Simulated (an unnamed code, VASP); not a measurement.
Two plane-wave programs on Ni

```
CELL_PARAMETERS angstrom
0.00000 1.77409 1.77409
1.77409 0.00000 1.77409
1.77409 1.77409 0.00000
ATOMIC_POSITIONS crystal
Ni 0.00000 0.00000 0.00000
```

Alike in both runs: functional RPBE; k mesh 15 × 15 × 15; occupations fermi-dirac, width 0.1 eV; no spin polarisation.

The unnamed code relaxed the structure, and its values are those at the end. VASP's run is a single point on that final structure, the one shown.

|  | VASP | unnamed code |
| --- | --- | --- |
| version | VASP 6.6.1 | unnamed code |
| potentials or method | VASP PAW PBE potentials, release 64 (Ni) | plane waves (420 eV) with PAW, scalar-relativistic |
| plane-wave cutoff (eV) | 520 | 420 |
| valence electrons in the cell | 10 | 18 |

```csv
,VASP,unnamed code,unnamed code less VASP
pressure (GPa),0.2,0.0,-0.24
```

The two sets of potentials don't hold the same shells in valence.

Caveats: the PAW data sets were made with another functional, which shifts forces and pressure a little (VASP); the run has no spin polarisation. Spin polarisation is off, so any magnetic state and its effect on volume and gap are missing.
